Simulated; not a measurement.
Ga2O3: Pb on a Ga site

All numbers are calculated (PBE, collinear spin where a state has unpaired electrons to hold, no spin-orbit coupling; PAW set soft_2, 420 eV, k-mesh 2×2×2 shifted by half a step), not measured.

The relaxed host crystal (Kohn–Sham gap 2.01 eV over the whole zone):

```
Ga O
1.0
     6.22706   -1.54163    0.00623
     6.22706    1.54163    0.00623
    -1.39797    0.00000    5.70892
Ga O
4 6
Direct
  0.34150 0.34150 0.68582
  0.65850 0.65850 0.31418
  0.91007 0.91007 0.20527
  0.08993 0.08993 0.79473
  0.50397 0.50397 0.74331
  0.49603 0.49603 0.25669
  0.82630 0.82630 0.43566
  0.17370 0.17370 0.56434
  0.16351 0.16351 0.10920
  0.83649 0.83649 0.89080
```

Supercell of 40 atoms, rows of the matrix [[0,-1,-1],[-2,1,0],[-2,2,-1]] times the cell vectors; Pb on a Ga site at (0.341, 0.341, 0.686) in fractions of the cell above. Atoms are relaxed at the host's cell; charged cells sit in a uniform background.

Problem. How does the lattice relax around the defect, and where do the electrons go?

Solution. Distances from the Pb atom (Å), by shell of the perfect crystal:

```
shell  perfect crystal  charge +1             charge 0
  3 O             1.97       2.13  2.22 (2.21 to 2.23)
  1 O             2.04       2.20                 2.32
  2 O             2.11       2.23                 2.36
 2 Ga             3.08       3.16                 3.16
```

```
charge  moment of the cell (μB)  moment on Pb (μB)  gap of the cell on the mesh (eV)                                carriers
    +1                     0.00               0.00                              2.34                       none in the bands
     0                     0.00               0.00                              0.00  in a band of the host or near its edge
```

On this mesh the host's own supercell has a gap of 2.96 eV.

At charge 0 a carrier lies in a band of the host or at its edge (levels aligned by the semicore states), so it isn't shown to be bound to the defect (semilocal functionals spread carriers too far and can miss a bound one), and no level is taken from that state.

No formation energy is given, since the neutral cell holds a carrier in a band.

Caveats: at charge 0: bands were filled unevenly over the k points at some point of the run, net starting moment lost, the odd electron ends without a moment, so a state with one unpaired electron may lie lower; semilocal functionals make gaps too small, which shifts levels too; small supercell, so energies and levels can be off by tenths of an eV; only one start was made, so other minima are possible.

Run times: 6 of the runs behind this took 5.5 s to 5.3 min of wall time each (median 59 s), on 8 threads of Arm Neoverse V1. Of these: PBE single point (40 atoms), 5.5 s; PBE cell relaxation (10 atoms), 39 s; PBE relaxation (2 runs, 40 atoms), 78 s to 3.2 min each; PBE phonon run, 5.3 min. Launch command: `dft run input.yaml --threads 8 --pin off --max-ram 16384MiB --backend cpu --events-out ev --progress --plain --runs-dir out`. This isn't a like-for-like benchmark. The machines were shared, and the program was a development build.
